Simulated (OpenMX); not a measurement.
Ta2C:

```
Ta C
1.0
     3.10590    0.00000    0.00000
    -1.55295    2.68979    0.00000
     0.00000    0.00000    4.94640
Ta C
2 1
Cartesian
  1.5530 0.8966 3.6999
  0.0000 1.7932 1.2465
  0.0000 0.0000 0.0000
```

```yaml
Program: OpenMX 3.8.5
Task: single point
Functional: PBE
Potentials_or_basis: OpenMX 2013 PBE set, Ta7.0-s3p2d2f1, C6.0-s2p2d1, grid cutoff 400 Ry
k_mesh: 11 × 11 × 7
Occupations: fermi-dirac, width 0.05 eV
Spin: no spin polarisation
```

On this cell: pressure 1.8 GPa; largest force 0.103 eV/Å; band gap on the k mesh none (metal or under the smearing width).

The same run follows on a disturbed copy (atoms moved at random, drawn with an rms of 0.05 Å):

```xyz
3
Lattice="3.1059 0.0000 0.0000 -1.5530 2.6898 0.0000 0.0000 0.0000 4.9464" Properties=species:S:1:pos:R:3 pbc="T T T"
Ta    1.5776    0.9184    3.7186
Ta   -0.0101    1.7920    1.2819
C     0.0349   -0.0012    0.0297
```

**Question.** What does the disturbed cell give?

**Answer.** The energy (extrapolated to zero smearing) moves by +4.3 meV/atom; pressure 1.4 GPa; largest force 0.555 eV/Å; band gap on the k mesh none (metal or under the smearing width).

Forces in eV/Å, atoms in the order of the input:
```
Ta   0.067 -0.228  0.170
Ta   0.434 -0.004 -0.112
C   -0.501  0.231 -0.057
```

Caveats: the basis of atomic orbitals isn't converged, which shifts pressures, moduli and gaps.

Of two timed runs behind this (PBE single point; inputs of 3 atoms), the shorter took 2.4 min of wall time and the longer 2.6 min, on one thread of AMD EPYC 9R45 (Zen 5). Launch command: `openmx Ta2C.dat -nt 1 > Ta2C.std`. The hosts were shared with other jobs, which can slow a run.
